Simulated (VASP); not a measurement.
The system is LuSb.

```
Lu Sb
1.0
     0.00000    3.00067    3.00067
     3.00067    0.00000    3.00067
     3.00067    3.00067    0.00000
Lu Sb
1 1
Direct
  0.00000 0.00000 0.00000
  0.50000 0.50000 0.50000
```

The cell is a database's computed one.

Base run:

- Program: VASP 6.6.1
- Functional: PBE
- Potentials or basis: VASP PAW PBE potentials, release 64 (Lu, Sb)
- Cutoff: 520 eV
- k mesh: 10 × 10 × 10
- Occupations: methfessel-paxton, width 0.1 eV
- Spin: no spin polarisation

Its results: pressure 3.1 GPa.

Q: The run is repeated on the same cell with these changes: functional from PBE to LDA. What comes out?

A: Pressure -2.0 GPa.

LDA binds more tightly than PBE, so the same cell stands under less pressure.

Caveats: the PAW data sets were made with another functional, which shifts forces and pressure a little (some runs).

Wall times with 2 atoms in the input: LDA band structure, 88 s; PBE band structure, 89 s. They ran on one MPI rank of Intel Xeon 6975P-C (Granite Rapids). The times give a sense of scale, and aren't a controlled comparison. The hosts were shared with other jobs.
